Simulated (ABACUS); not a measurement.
**Sc: equation of state with PBE**

Sc:

```
Sc
1.0
     0.00000    2.26000    2.26000
     2.26000    0.00000    2.26000
     2.26000    2.26000    0.00000
Sc
1
Direct
  0.00000 0.00000 0.00000
```

This isn't the form of Sc at room conditions, which is hcp.

```json
{"Program": "ABACUS 3.10.1", "Task": "equation of state", "Functional": "PBE", "Potentials or basis": "PseudoDojo NC SR 0.4.1 PBE standard", "Cutoff": "1075 eV", "Density cutoff": "4299 eV", "Basis": "plane waves", "k mesh": "10 × 10 × 10", "Occupations": "fermi-dirac, width 0.05 eV", "Spin": "no spin polarisation"}
```

- Equilibrium volume: 24.69 Å³/atom (rough: see the caveat)
- Bulk modulus: 51 GPa (rough)

Energy against volume, from the lowest point:
```csv
volume (Å³/atom),energy (meV/atom)
21.701,69.02
22.163,47.86
22.625,30.96
23.086,18.02
23.548,8.73
24.010,2.81
24.472,0.00
```

All runs of the series together: 39 s on 4 threads of Intel(R) Xeon(R) Platinum 8259CL CPU @ 2.50GHz (Skylake/Cascade Lake), on a shared host.

Caveat: the minimum lies near or beyond the end of the volumes run.
